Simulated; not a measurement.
**NbC: stress in a strained cell**

Aim: deform NbC (equal xy, yz and zx engineering shear strains of +2 %) and compute stress, forces and field gradients with LAPW, PAW and all-electron datasets made for the crystal.

Program: an electronic-structure code. Level of theory: DFT PBE, scalar-relativistic. These are calculated values, not measurements.

**1. The system as given**

Symmetry: Fm-3m, No. 225, cubic system. Conventional cell: a = 4.400 Å, b = 4.400 Å, c = 4.400 Å, α = 90.00°, β = 90.00°, γ = 90.00°. Nb (site symmetry m-3m) has 6 C at 2.20 Å as nearest neighbours. C (site symmetry m-3m) is surrounded by 6 Nb at 2.20 Å.

As a file:

```
Nb C
1.0
     0.00000    2.20000    2.20000
     2.20000    0.00000    2.20000
     2.20000    2.20000    0.00000
Nb C
1 1
Direct
  0.00000 0.00000 0.00000
  0.50000 0.50000 0.50000
```

Atoms are numbered in the order of the input: Nb1, C2.

**2. The deformed structure**

Space group Fm-3m before, R-3m after.

**3. All-electron LAPW**

The input, input.yaml:

```yaml
crystal:
  lattice:
    - [0.044, 2.222, 2.222]
    - [2.222, 0.044, 2.222]
    - [2.222, 2.222, 0.044]
  atoms:
    - { symbol: Nb, position: [0.0, 0.0, 0.0] }
    - { symbol: C, position: [0.5, 0.5, 0.5] }
kpoints:
  mp_grid: { grid: [14, 14, 14] }
  band_path:
    path:
      - [0.0, 0.0, 0.0]
      - [0.5, 0.5, 0.5]
      - [0.2451701269, 0.5, 0.7548298731]
      - [-0.2451701269, 0.2451701269, 0.5]
      - [0.0, 0.0, 0.5]
      - [0.0, 0.0, 0.0]
      - [-0.3725850634, 0.0, 0.3725850634]
      - [0.0, 0.3725850634, 0.6274149366]
      - [0.0, 0.5, 0.5]
    npoints: 5
scf:
  occupations: { method: fermi_dirac, width: 0.08 }
hamiltonian:
  xc: pbe
  pseudopotentials: { kind: all_electron, lapw: { basis_error: 0.00025 } }
output:
  forces: true
  stress: true
  eigenvalues: true
```

Command:

```
$ dft run input.yaml --threads 1 --pin off --max-ram 3072MiB --backend cpu --events-out ev --progress --plain --runs-dir out
```

**4. Frozen-core PAW**

The input, input.yaml:

```yaml
crystal:
  lattice:
    - [0.044, 2.222, 2.222]
    - [2.222, 0.044, 2.222]
    - [2.222, 2.222, 0.044]
  atoms:
    - { symbol: Nb, position: [0.0, 0.0, 0.0] }
    - { symbol: C, position: [0.5, 0.5, 0.5] }
kpoints:
  mp_grid: { grid: [14, 14, 14] }
scf:
  occupations: { method: fermi_dirac, width: 0.08 }
hamiltonian:
  xc: pbe
  pseudopotentials: { kind: paw }
output:
  forces: true
  stress: true
  eigenvalues: true
  efg: { contact_densities: true }
```

**5. All-electron PAW on datasets made for the crystal**

input.yaml: that of step 4 with these lines changed.

```diff
@@ -14,3 +14,3 @@
   xc: pbe
-  pseudopotentials: { kind: paw }
+  pseudopotentials: { kind: all_electron, datasets: crystal }
 output:
```

(Steps that only read results are left out.)

**Question.** What will these runs give? Wanted: pressure; largest shear or deviatoric stress.

As calculated:

| quantity | value |
| --- | --- |
| pressure | LAPW 19.61, PAW 19.65, crystal datasets 19.61 GPa |
| largest shear or deviatoric stress (LAPW) | 3.68 GPa |

In words: The largest part of the stress beyond the pressure is 3.68 GPa in size; the atoms are carried along and not relaxed. No run of the undeformed cell stands beside it, so the pressure holds what the given cell had before the change. PAW: stress within 0.04 GPa of LAPW. Crystal datasets: stress within 0.01 GPa of LAPW.

Time and hardware: 3 timed runs behind this (inputs of 2 atoms) needed 7.7 to 79 s of wall time each, on one thread of Intel Xeon Platinum 8375C (Ice Lake). The hosts were shared with other jobs. The program was a development build.
